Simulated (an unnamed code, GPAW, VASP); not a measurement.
# One calculation of SiC, 3 ways

```
Si C
1.0
     0.00000    2.17900    2.17900
     2.17900    0.00000    2.17900
     2.17900    2.17900    0.00000
Si C
1 1
Direct
  0.00000 0.00000 0.00000
  0.75000 0.75000 0.75000
```

Alike in all runs: task single point; functional PBE; k mesh 10 × 10 × 10; occupations gaussian, width 0.027 eV; no spin polarisation; no spin-orbit coupling. Pressure is positive in compression and, in plane waves, holds the error of the finite cutoff.

```
                        program and potentials  plane-wave cutoff (eV)  notes  band gap (eV)  pressure (GPa)
    GPAW, GPAW PAW data sets (gpaw-data 1.2.1)                     800      -           1.35            4.51
             VASP, PBE PAW files C, Si, 520 eV                     520      -           1.36            3.22
unnamed code, all-electron LAPW, scalar-relativistic                       -      -           1.36            3.28
```

The band gap spans 1.35 (GPAW, GPAW PAW data sets (gpaw-data 1.2.1)) to 1.36 eV (unnamed code, all-electron LAPW, scalar-relativistic), with all-electron results at 1.36. The pressure spans 3.22 (VASP, PBE PAW files C, Si, 520 eV) to 4.51 GPa (GPAW, GPAW PAW data sets (gpaw-data 1.2.1)), with all-electron results at 3.28. The gap is indirect and read on the mesh alone.

Differences between rows come from potentials, basis sets and numerical settings, since the functional is the same but for its coding. Runs on potential files found faulty are left out.

The three runs agree closely on the band gap of zinc-blende SiC, but less well on the pressure, where GPAW gives 4.51 GPa against 3.28 GPa from the all-electron calculation. VASP lies close to the latter. The gap is well below the measured one for this polytype. Since the all-electron result shares this shortfall, it belongs to PBE rather than to the pseudised cores: the Kohn–Sham gap of a semilocal functional lacks the derivative discontinuity that contributes to the quasiparticle gap.

The positive pressure in every row means that the cell is smaller than PBE would prefer, in keeping with the functional's usual slight underbinding of stiff covalent solids. The higher GPAW value probably reflects its data sets or the numerical evaluation of the stress. Such an error can leave the gap almost untouched, because the gap is a difference between band energies at fixed geometry, whereas pressure follows the volume dependence of the total energy. Pressure at a single volume fixes neither the equilibrium lattice constant nor the bulk modulus.

Time and hardware:

|  | GPAW | VASP | unnamed code |
| --- | --- | --- | --- |
| wall time | - | - | 15 s |
| run on | 1 thread | 1 core | 1 thread |
| processor | Intel Xeon Platinum 8488C (Sapphire Rapids) | Intel Xeon Platinum 8488C (Sapphire Rapids) | Intel Xeon at 2.5 GHz (Skylake/Cascade Lake) |
| launch command | `OMP_NUM_THREADS=1 python run.py` | `mpirun -np 1 vasp_std > vasp.out` | `dft run input.yaml --threads 1 --pin off --max-ram 3072MiB --backend cpu --events-out ev --progress --plain --runs-dir out` |

Each run was timed once on a host shared with other jobs, which can slow it. A time includes anything else that the run computed. The unnamed code was a development build.
